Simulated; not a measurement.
TiNi

The computed numbers are results of PBE, scalar-relativistic (collinear spin) in a plane-wave PAW code at 420 eV, Γ-centred 12×12×12 mesh, 0.05 eV Gaussian smearing; PAW files: the program's generated set soft_2.

```
CELL_PARAMETERS angstrom
3.00993 0.00000 0.00000
0.00000 3.00993 0.00000
0.00000 0.00000 3.00993
ATOMIC_POSITIONS crystal
Ti 0.50000 0.50000 0.50000
Ni 0.00000 0.00000 0.00000
```

The chain of runs began from a cell as deposited in COD, expanded in volume.

Magnetic state: weakly polarised, site spin moments Ti 0.05 μB.

The cell is relaxed to zero pressure at this level.

Path: Γ–X–M–Γ–R–X | R–M, with Γ = (0.000, 0.000, 0.000), X = (0.000, 0.500, 0.000), M = (0.500, 0.500, 0.000), R = (0.500, 0.500, 0.500) in reciprocal vectors of the calculation's cell.

Is it a metal or an insulator, and if it has a gap, where are the band edges on this path?

A metal: bands cross the Fermi level.

Bands as a text map, energy in eV from the Fermi level (dashes), each leg drawn with the same width, + spin up, o spin down, # both:
```
  4.86 |                 #                           
  4.57 |    #                          #        #    
  4.29 |                                             
  4.00 |     #          #              ##            
  3.71 |      #####               #      ###     #   
  3.43 |           ##                                
  3.14 |             #o#            #       ##ooooooo
  2.86 |              +            # #  #    +++++#++
  2.57 |###                o##        #       #      
  2.29 | # ################+# #  #o   o# o##   o   ##
  2.00 |  #         #+ #      ##  +   + #+     +     
  1.71 |   #       #    #  #             #      #    
  1.43 |          #      ##+    ##     #         o   
  1.14 |    #    o             #+                +#  
  0.86 |     #  o######## #             o #        ##
  0.57 |oo##  ###  # # ####oooo o       +o##         
  0.29 |+## #         #   ###++#+o      #+         ##
  0.00 |---#o#----#--#-###-------+-------#--------#--
 -0.29 |    +oo  #                     #             
 -0.57 |     +###   #             #   #   ##     #   
 -0.86 |       + ######            o   ###++   ######
 -1.14 |           #  o#           +###     #####oooo
 -1.43 |             #+#               #         ++++
 -1.71 |   ###### # #   # ##   #      # # ##   #     
 -2.00 |##########      ##o####o    ##   ######      
 -2.29 |         ###    ###    +# ## #  ###  #       
 -2.57 |       oo#########       #    ###ooo  #   oo#
 -2.86 |     o#++               #######+++++######++ 
        Γ      X      M      Γ      R      XR       M
```

So small a moment in a metal hangs on mesh and smearing, and semilocal functionals can overstate it, so the real crystal may have none. Site moments are of spin, integrated over atomic spheres.

Time and hardware: the run behind this (2 atoms in its input, 2 SCF iterations) took 9.8 s of wall time on 4 threads of Arm Neoverse V1, with a peak memory of 0.44 GiB. Launch command: `dft run input.yaml --threads 4 --pin off --max-ram 7168MiB --backend cpu --events-out ev --progress --plain --runs-dir out`. The host was shared with other jobs. The program was a development build.
